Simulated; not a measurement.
Crystal: HgI2.

```xyz
6
Lattice="2.3668 -3.7041 0.0000 2.3668 3.7041 0.0000 0.0000 0.0000 13.9430" Properties=species:S:1:pos:R:3 pbc="T T T"
Hg    2.3668    1.1750    7.0259
Hg    2.3668   -1.1750    0.0544
I     2.3668   -0.6897    5.1742
I     2.3668    0.6897   12.1457
I     2.3668    3.0418    8.8789
I     2.3668   -3.0418    1.9074
```

Base run:

- Program: an electronic-structure code
- Functional: r2SCAN
- Potentials or basis: all-electron LAPW, scalar-relativistic
- Cutoff: 277 eV (chosen from the basis error)
- Basis error allowed: 0.002 eV/atom
- k mesh: 7 × 7 × 2
- Occupations: fermi-dirac, width 0.05 eV
- Spin: no spin polarisation

Its results: band gap on the k mesh 2.39 eV, indirect (least direct gap 2.57 eV); pressure 0.9 GPa; largest force 0.151 eV/Å.

Question: The run is repeated on the same cell with these changes: functional from r2SCAN to PBEsol. What comes out?

Answer: Band gap on the k mesh 2.04 eV, indirect (least direct gap 2.21 eV); pressure -0.2 GPa; largest force 0.099 eV/Å.

r2SCAN gives the wider gap, since meta-GGAs in the generalised Kohn-Sham scheme recover part of the derivative discontinuity.

Caveats: spin-orbit coupling is left out, which moves the levels of the heavy elements; this functional lacks dispersion, which binds the layers, so the pressure and a relaxed spacing across them are unreliable (some runs).

A k mesh can miss the band edges.

Wall times with 6 atoms in the input: PBEsol band structure, 2.8 min; r2SCAN band structure, 3.3 min. They ran on 4 threads of AMD EPYC 7R43 (Zen 3). Launch command: `dft run input.yaml --threads 4 --pin off --max-ram 12288MiB --backend cpu --events-out ev --progress --plain --runs-dir out`. This isn't a like-for-like benchmark. The hosts were shared, so the times are rough. The program was a development build.
